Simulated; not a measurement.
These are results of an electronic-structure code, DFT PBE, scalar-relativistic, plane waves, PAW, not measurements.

Settings: cutoff 420 eV, Γ-centred mesh 12×12×12 on the computed 2-atom cell, Gaussian smearing of 0.10 eV; no spin polarisation.

Structure with the computed forces (eV/Å) in the last three columns:

```xyz
2
Lattice="-0.3556 3.2108 3.2108 2.8552 0.0000 2.8552 2.8552 2.8552 0.0000" Properties=species:S:1:pos:R:3:forces:R:3 pbc="T T T" pressure_GPa=-1.60
Y    -0.0990    0.0990    0.0990    0.6520   -0.6520   -0.6520
Zn    2.7765    2.9340    2.9340   -0.6520    0.6520    0.6520
```

Stress tensor (GPa, compression positive):

```
-1.60 -0.08 -0.08
-0.08 -1.60  0.08
-0.08  0.08 -1.60
```

Timing: the PBE single point behind this (2 atoms in its input) took 31 s on one thread (processor not recorded). The program was a development build.
